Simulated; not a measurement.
## SiO2: Pb on a Si site

Computed with a plane-wave PAW code (scalar-relativistic, PAW set soft_2): PBEsol, no spin polarisation, 420 eV cutoff, k-mesh 2×2×2 shifted by half a step.

The relaxed host crystal (Kohn–Sham gap 5.82 eV):

```
CELL_PARAMETERS angstrom
-2.49087 2.49087 3.66771
2.49087 -2.49087 3.66771
2.49087 2.49087 -3.66771
ATOMIC_POSITIONS crystal
Si 0.00000 0.00000 0.00000
Si 0.75000 0.25000 0.50000
O 0.37500 0.22143 0.34643
O 0.97143 0.62500 0.84643
O 0.77857 0.12500 0.15357
O 0.87500 0.02857 0.65357
```

Supercell of 24 atoms, rows of the matrix [[1,1,2],[-1,1,0],[-1,-1,0]] times the cell vectors; Pb on a Si site at (0.000, 0.000, 0.000) in fractions of the cell above. Atoms are relaxed at the host's cell. The cell loses 1 of its 8 Si, so this is a heavily doped crystal.

**Question.** How does the lattice relax around the defect, and where do the electrons go?

**Answer.** Distances from the Pb atom (Å), by shell of the perfect crystal:

```
shell  perfect crystal  relaxed, charge 0
  4 O             1.62               2.04
 4 Si             3.09               3.19
```

```
charge  gap of the cell on the mesh (eV)           carriers
     0                              3.03  none in the bands
```

On this mesh the host's own supercell has a gap of 6.78 eV.

Formation energy of the neutral defect: 7.52 eV, taking atoms from and to the elements' standard states (no corrections for gases), so it belongs to those chemical potentials alone.

Caveats: semilocal functionals make gaps too small, which shifts levels too; small supercell, so energies and levels can be off by tenths of an eV; the atoms kept the symmetry of the start, so a distorted state could lie lower.

Lead replaces silicon as an isovalent Pb(IV) centre, which fits the absence of carriers in the neutral cell. Its larger ionic radius pushes the four oxygens out from 1.62 to 2.04 Å, while the silicon shell moves only from 3.09 to 3.19 Å. The misfit is therefore probably taken up largely by closing the Pb–O–Si angles, a soft deformation in a corner-linked silica network, rather than by compressing the stiff Si–O bonds.

On the same mesh the gap falls from 6.78 to 3.03 eV. The likely cause is an empty Pb 6s–O 2p antibonding state below the host conduction band, since relativistic contraction makes the 6s shell of Pb(IV) a low-lying acceptor orbital. The narrower gap thus need not mean that the silica bands themselves have moved together.

The formation energy of 7.52 eV probably reflects mainly the exchange of strong Si–O bonds for weaker Pb–O bonds, with strain adding to it. Whether the centre traps an electron remains open, as only the neutral state was computed.

Time and hardware: 4 of the runs behind this (inputs of 6 to 24 atoms) took 0.78 to 11 s of wall time each, on 8 threads of Arm Neoverse V2. For example: PBEsol single point (24 atoms), 0.78 s; PBEsol cell relaxation (6 atoms), 8.3 s; PBEsol relaxation (24 atoms), 11 s. Launch command: `dft run input.yaml --threads 8 --pin off --max-ram 16384MiB --backend cpu --events-out ev --progress --plain --runs-dir out`. The times give a sense of scale, and aren't a controlled comparison. The machines were shared, and the program was a development build.
